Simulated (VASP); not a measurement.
# Ni3Ge (Pm-3m) in VASP: notebook

The runs below take Ni3Ge through single point, with PBE, r2SCAN.

Everything below comes from runs of VASP 6.6.1. Logs are shortened: lines on timing, memory, paths and dates and some standing lists are left out, and cuts for length are marked.

## (1) Starting point

It takes space group Pm-3m (No. 221, cubic). The conventional cell has a = 3.530 Å, b = 3.530 Å, c = 3.530 Å, α = 90.00°, β = 90.00°, γ = 90.00°. Ni (site symmetry 4/mmm) is surrounded by 8 Ni at 2.50 Å and 4 Ge at 2.50 Å. Ge (site symmetry m-3m) has 12 Ni at 2.50 Å as nearest neighbours.

The cell comes from a database or a generator and needn't be the stable form of this composition.

## (2) Single point, PBE

File INCAR:

```
SYSTEM = Ni3Ge
  ALGO = Normal
  EDIFF = 1E-6
  ENCUT = 520
  GGA = PE
  ISIF = 2
  ISMEAR = 0
  LASPH = .True.
  LCHARG = .False.
  LREAL = .False.
  LWAVE = .False.
  NBANDS = 30
  NELM = 100
  PREC = Accurate
  SIGMA = 0.1
```

File KPOINTS:

```
k-points
0
Gamma
  12 12 12
  0 0 0
```

File POSCAR:

```
Ni3Ge
1.0
    3.5303341067      0.0000000000      0.0000000000
    0.0000000000      3.5303341067      0.0000000000
    0.0000000000      0.0000000000      3.5303341067
Ni Ge
3 1
Direct
    0.5000000000      0.0000000000      0.5000000000
    0.0000000000      0.5000000000      0.5000000000
    0.5000000000      0.5000000000      0.0000000000
    0.0000000000      0.0000000000      0.0000000000
```

Potentials or basis: VASP PAW PBE potentials, release 64 (Ni, Ge_d).

Started as:

```
$ cat potpaw_PBE.64/Ni/POTCAR potpaw_PBE.64/Ge_d/POTCAR > POTCAR
$ mpirun -np 1 vasp_std > vasp.out
```

OUTCAR:

```text
SYSTEM = Ni3Ge
   EDIFF = 1E-6
   ENCUT = 520
   GGA = PE
   ISIF = 2
   ISMEAR = 0
   LASPH = .True.
   LREAL = .False.
   NELM = 100
   PREC = Accurate

 ion  position               nearest neighbor table
   1  0.500  0.000  0.500-   2 2.50   3 2.50   4 2.50   3 2.50   4 2.50   2 2.50   3 2.50   3 2.50
                             2 2.50   4 2.50   4 2.50   2 2.50
   2  0.000  0.500  0.500-   1 2.50   3 2.50   4 2.50   3 2.50   4 2.50   1 2.50   4 2.50   4 2.50
                             1 2.50   3 2.50   3 2.50   1 2.50
   3  0.500  0.500  0.000-   1 2.50   2 2.50   4 2.50   1 2.50   2 2.50   1 2.50   4 2.50   1 2.50
                             2 2.50   4 2.50   2 2.50   4 2.50
   4  0.000  0.000  0.000-   1 2.50   2 2.50   3 2.50   1 2.50   2 2.50   2 2.50   3 2.50   2 2.50
                             1 2.50   3 2.50   1 2.50   3 2.50

  LATTYP: Found a simple cubic cell.
 ALAT       =     3.5303341067

  Lattice vectors:

 A1 = (   3.5303341067,   0.0000000000,   0.0000000000)
 A2 = (   0.0000000000,   3.5303341067,   0.0000000000)
 A3 = (   0.0000000000,   0.0000000000,   3.5303341067)

Analysis of symmetry for initial positions (statically):
=====================================================================
 Subroutine PRICEL returns:
 Original cell was already a primitive cell.

 Routine SETGRP: Setting up the symmetry group for a
 simple cubic supercell.

 Subroutine GETGRP returns: Found 48 space group operations
 (whereof 48 operations were pure point group operations)
 out of a pool of 48 trial point group operations.

The static configuration has the point symmetry O_h .

Analysis of symmetry for dynamics (positions and initial velocities):
=====================================================================
 Subroutine PRICEL returns:
 Original cell was already a primitive cell.

 Routine SETGRP: Setting up the symmetry group for a
 simple cubic supercell.

 Subroutine GETGRP returns: Found 48 space group operations
 (whereof 48 operations were pure point group operations)
 out of a pool of 48 trial point group operations.

The dynamic configuration has the point symmetry O_h .

 Subroutine INISYM returns: Found 48 space group operations
 (whereof 48 operations are pure point group operations),
 and found     1 'primitive' translations

----------------------------------------------------------------------------------------

                                     Primitive cell

  volume of cell :      43.9995

  direct lattice vectors                    reciprocal lattice vectors
     3.530334107  0.000000000  0.000000000     0.283259309  0.000000000  0.000000000
     0.000000000  3.530334107  0.000000000     0.000000000  0.283259309  0.000000000
     0.000000000  0.000000000  3.530334107     0.000000000  0.000000000  0.283259309

  length of vectors
     3.530334107  3.530334107  3.530334107     0.283259309  0.283259309  0.283259309

  position of ions in fractional coordinates (direct lattice)
     0.500000000  0.000000000  0.500000000
     0.000000000  0.500000000  0.500000000
     0.500000000  0.500000000  0.000000000
     0.000000000  0.000000000  0.000000000

  ion indices of the primitive-cell ions
   primitive index   ion index
                 1           1
                 2           2
                 3           3
                 4           4

----------------------------------------------------------------------------------------

 KPOINTS: k-points

Automatic generation of k-mesh.
 Grid dimensions read from file:
 generate k-points for:   12   12   12

 Generating k-lattice:

  Cartesian coordinates                     Fractional coordinates (reciprocal lattice)
     0.023604942  0.000000000  0.000000000     0.083333333  0.000000000  0.000000000
     0.000000000  0.023604942  0.000000000     0.000000000  0.083333333  0.000000000
     0.000000000  0.000000000  0.023604942     0.000000000  0.000000000  0.083333333

  Length of vectors
     0.023604942  0.023604942  0.023604942

  Shift w.r.t. Gamma in fractional coordinates (k-lattice)
     0.000000000  0.000000000  0.000000000

 Subroutine IBZKPT returns following result:
 ===========================================

 Found     84 irreducible k-points:

 Following reciprocal coordinates:
            Coordinates               Weight
  0.000000  0.000000  0.000000      1.000000
  0.083333  0.000000  0.000000      6.000000
  0.166667  0.000000  0.000000      6.000000
  0.250000  0.000000  0.000000      6.000000
  0.333333  0.000000  0.000000      6.000000
  0.416667  0.000000  0.000000      6.000000
[... 16 lines left out ...]
  0.333333  0.333333  0.000000     12.000000
  0.416667  0.333333  0.000000     24.000000
 [... further k-points ...]
   k-points           NKPTS =     84   k-points in BZ     NKDIM =     84   number of bands    NBANDS=     30
   number of dos      NEDOS =    301   number of ions     NIONS =      4
   total plane-waves  NPLWV =  21952
   dimension x,y,z NGX =    28 NGY =   28 NGZ =   28
   dimension x,y,z NGXF=    56 NGYF=   56 NGZF=   56
   ions per type =               3   1
   NGX,Y,Z   is equivalent  to a cutoff of  13.19, 13.19, 13.19 a.u.
   NGXF,Y,Z  is equivalent  to a cutoff of  26.37, 26.37, 26.37 a.u.
 SYSTEM =  Ni3Ge
   PREC   = accura    normal or accurate (medium, high low for compatibility)
   ISTART =      0    job   : 0-new  1-cont  2-samecut
   ICHARG =      2    charge: 1-file 2-atom 10-const
   ISPIN  =      1    spin polarized calculation?
   LNONCOLLINEAR =      F non collinear calculations
   LSORBIT =      F    spin-orbit coupling
   LASPH  =      T    aspherical Exc in radial PAW
   ENCUT  =  520.0 eV  38.22 Ry    6.18 a.u.   6.56  6.56  6.56*2*pi/ulx,y,z
   NELM   =    100;   NELMIN=  2; NELMDL= -5     # of ELM steps
   EDIFF  = 0.1E-05   stopping-criterion for ELM
   LREAL  =      F    real-space projection
   EDIFFG = 0.1E-04   stopping-criterion for IOM
   NSW    =      0    number of steps for IOM
   IBRION =     -1    ionic relax: 0-MD 1-quasi-New 2-CG
   NFREE  =      0    steps in history (QN), initial steepest desc. (CG)
   ISIF   =      2    stress and relaxation
   ISYM   =      2    0-nonsym 1-usesym 2-fastsym
   POTIM  = 0.5000    time-step for ionic-motion
   TEBEG  =    0.0;   TEEND  =   0.0 temperature during run
   PSTRESS=    0.0 pullay stress
   NELECT =      44.0000    total number of electrons
   NUPDOWN=      -1.0000    fix difference up-down
   EMIN   =  10.00;   EMAX   =-10.00  energy-range for DOS
   EFERMI =   0.00;   METHOD = LEGACY
   ISMEAR =     0;   SIGMA  =   0.10  broadening in eV -4-tet -1-fermi 0-gaus
   EFERMI_NEDOS =   21; number of points for ismear=-14 and -15
   IALGO  =     38    algorithm
   IMIX   =      4    mixing-type and parameters
     AMIX     =   0.40;   BMIX     =  1.00
     AMIX_MAG =   1.60;   BMIX_MAG =  1.00
  volume/ion in A,a.u.               =      11.00        74.23
  Fermi-wavevector in a.u.,A,eV,Ry     =   1.637105  3.093680 36.465156  2.680113
  Thomas-Fermi vector in A             =   2.728300
   LORBIT       =      0    0 simple, 1 ext, 2 COOP (PROOUT), +10 PAW based schemes
   GGA     = PE    functional components
   LHFCALC =     F    Hartree Fock is set to
   AEXX    =    0.0000 exact exchange contribution
   IVDW    =     0    specifies the selected vdW correction
   LEPSILON=     F    determine dielectric tensor
   LRPA    =     F    only Hartree local field effects (RPA)
 non-spin polarized calculation
 Gauss-broadening in eV      SIGMA  =   0.10
  energy-cutoff  :      520.00
  volume of cell :       44.00
 maximum number of plane-waves:      1213
 NGX is ok and might be reduce to    28
   NGX = 13   NGY = 13   NGZ = 13

 number of electron      43.9999972 magnetization

 Free energy of the ion-electron system (eV)
  ---------------------------------------------------
  ext. energy  EPLUGINS =         0.00000000
  ---------------------------------------------------
  free energy    TOTEN  =       -22.05315680 eV

  energy without entropy =      -22.04290793  energy(sigma->0) =      -22.04803236

 E-fermi :  10.3746     XC(G=0): -13.4800

 val. band max:       10.3634151391   @ k =   0.0833   0.0833   0.0000
 cond. band min:      10.3929609334   @ k =   0.4167   0.4167   0.3333
 fundamental gap:      0.0295457943
 Fermi energy:        10.3746058485

 k-point     1 :       0.0000    0.0000    0.0000
  band No.  band energies     occupation
      1     -14.3285      2.00000
      2     -14.3285      2.00000
      3     -14.3142      2.00000
      4     -14.3142      2.00000
      5     -14.3142      2.00000
      6      -2.1663      2.00000
[... 22 lines left out ...]
     29      20.9489      0.00000
     30      20.9489      0.00000

 k-point     2 :       0.0833    0.0000    0.0000
  band No.  band energies     occupation
      1     -14.3282      2.00000
      2     -14.3268      2.00000
      3     -14.3143      2.00000
      4     -14.3143      2.00000
      5     -14.3141      2.00000
      6      -2.0876      2.00000
[... 22 lines left out ...]
     29      20.7708      0.00000
     30      20.7708      0.00000

 k-point     3 :       0.1667    0.0000    0.0000
  band No.  band energies     occupation
      1     -14.3274      2.00000
      2     -14.3219      2.00000
      3     -14.3144      2.00000
      4     -14.3144      2.00000
      5     -14.3139      2.00000
      6      -1.8554      2.00000
[... 22 lines left out ...]
     29      20.0860      0.00000
     30      20.2356      0.00000

 k-point     4 :       0.2500    0.0000    0.0000
  band No.  band energies     occupation
      1     -14.3263      2.00000
      2     -14.3153      2.00000
      3     -14.3145      2.00000
      4     -14.3145      2.00000
      5     -14.3136      2.00000
      6      -1.4839      2.00000
[... 616 lines left out ...]
     29      20.8882      0.00000
     30      21.6092      0.00000

 k-point    23 :       0.3333    0.3333    0.0000
  band No.  band energies     occupation
      1     -14.3219      2.00000
      2     -14.3156      2.00000
      3     -14.3142      2.00000
      4     -14.3140      2.00000
      5     -14.2975      2.00000
      6       0.0042      2.00000
[... 22 lines left out ...]
     29      20.5211      0.00000
     30      20.9524      0.00000

 k-point    24 :       0.4167    0.3333    0.0000
  band No.  band energies     occupation
      1     -14.3235      2.00000
      2     -14.3146      2.00000
      3     -14.3143      2.00000
      4     -14.3140      2.00000
      5     -14.2937      2.00000
      6       0.3971      2.00000
[... 22 lines left out ...]
     29      20.2632      0.00000
     30      21.3160      0.00000

 [... further k-points ...]

------------------------ aborting loop because EDIFF is reached ----------------------------------------

  FORCE on cell =-STRESS in cart. coord.  units (eV):
  Direction    XX          YY          ZZ          XY          YZ          ZX
  --------------------------------------------------------------------------------------
  -------------------------------------------------------------------------------------
  Total        2.3937563      2.3937563      2.3937563     -0.0000000     -0.0000000      0.0000000
  in kB       87.1651925     87.1651925     87.1651925     -0.0000000     -0.0000000      0.0000000
  external PRESSURE =      87.1651925 kB  Pullay stress =       0.0000000 kB

 VOLUME and BASIS-vectors are now :
 -----------------------------------------------------------------------------
  energy-cutoff  :      520.00
  volume of cell :       44.00
      direct lattice vectors                 reciprocal lattice vectors
     3.530334107  0.000000000  0.000000000     0.283259309  0.000000000  0.000000000
     0.000000000  3.530334107  0.000000000     0.000000000  0.283259309  0.000000000
     0.000000000  0.000000000  3.530334107     0.000000000  0.000000000  0.283259309

 POSITION                                       TOTAL-FORCE (eV/Angst)
 -----------------------------------------------------------------------------------
      1.76517      0.00000      1.76517         0.000000      0.000000      0.000000
      0.00000      1.76517      1.76517         0.000000      0.000000      0.000000
      1.76517      1.76517      0.00000         0.000000      0.000000      0.000000
      0.00000      0.00000      0.00000         0.000000      0.000000      0.000000
 -----------------------------------------------------------------------------------
    total drift:                                0.000000      0.000000      0.000000

  FREE ENERGIE OF THE ION-ELECTRON SYSTEM (eV)
  ---------------------------------------------------
  free  energy   TOTEN  =       -22.0531567993 eV

  energy  without entropy=      -22.0429079269  energy(sigma->0) =      -22.04803236
```

Run time: 38 s. Hardware: 1 thread of Intel Xeon 6975P-C (Granite Rapids), shared host; peak memory 0.22 GiB.

Results:

```yaml
Free_energy: -22.0532 eV
Pressure: 8.7 GPa
Band_gap_on_the_k_mesh: none (metal or under the smearing width)
```

Levels at points of the mesh, in eV from the Fermi level:
```csv
k point,band 19,band 20,band 21,band 22,band 23,band 24,band 25,band 26
"(0.00, 0.00, 0.00)",-0.60,-0.60,-0.30,0.03,0.03,0.03,3.98,6.89
"(0.50, 0.00, 0.00)",-1.26,-1.15,-0.55,0.03,3.62,3.62,4.71,5.80
"(0.50, 0.50, 0.00)",-1.21,-1.11,-0.95,-0.93,0.63,0.63,5.71,6.48
"(0.50, 0.50, 0.50)",-1.17,-1.17,-0.49,-0.21,-0.21,-0.21,0.69,4.24
```

Spin polarisation is off, so any magnetic state and its effect on volume and gap are missing.

## (3) Single point, r2SCAN

POSCAR is that of step 2.

File INCAR.step1:

```
PREC = Accurate ; ENCUT = 520
ISMEAR = 0 ; SIGMA = 0.1
LREAL = False ; LASPH = True
NELM = 100 ; NBANDS = 30
GGA = PE ; ALGO = Normal
EDIFF = 1E-4 ; LWAVE = True
LCHARG = False
```

File INCAR.step2:

```
PREC = Accurate ; ENCUT = 520
EDIFF = 1E-6 ; ISMEAR = 0
SIGMA = 0.1 ; LREAL = False
LASPH = True ; NELM = 100
ALGO = Normal ; ISIF = 2
LWAVE = False ; LCHARG = True
METAGGA = R2SCAN ; LMIXTAU = True
LELF = True ; LVHAR = True
NBANDS = 30 ; ISTART = 1
```

File KPOINTS:

```
Automatic mesh
0
Gamma
  12 12 12
```

Potentials or basis: VASP PAW PBE potentials, release 64 (Ni, Ge_d).

Started as:

```
$ cat potpaw_PBE.64/Ni/POTCAR potpaw_PBE.64/Ge_d/POTCAR > POTCAR
$ cp INCAR.step1 INCAR
$ mpirun -np 1 vasp_std > vasp.out
$ cp INCAR.step2 INCAR
$ mpirun -np 1 vasp_std > vasp.out
```

Run time: 2.5 min. Hardware: 1 thread of Intel Xeon 6975P-C (Granite Rapids), shared host; peak memory 0.23 GiB.

It converged, with:

```
Free energy            : -50.7517 eV
Pressure               : 0.8 GPa
Band gap on the k mesh : none (metal or under the smearing width)
```

Levels at points of the mesh, in eV from the Fermi level:
| k point | band 19 | band 20 | band 21 | band 22 | band 23 | band 24 | band 25 | band 26 |
| --- | --- | --- | --- | --- | --- | --- | --- | --- |
| (0.00, 0.00, 0.00) | -0.70 | -0.70 | -0.36 | 0.04 | 0.04 | 0.04 | 4.29 | 7.17 |
| (0.50, 0.00, 0.00) | -1.32 | -1.22 | -0.65 | 0.04 | 3.74 | 3.74 | 5.18 | 6.03 |
| (0.50, 0.50, 0.00) | -1.30 | -1.16 | -0.98 | -0.94 | 0.62 | 0.62 | 5.90 | 6.93 |
| (0.50, 0.50, 0.50) | -1.22 | -1.22 | -0.55 | -0.22 | -0.22 | -0.22 | 0.78 | 4.44 |

Caveat: the PAW data sets were made with another functional, which shifts forces and pressure a little.
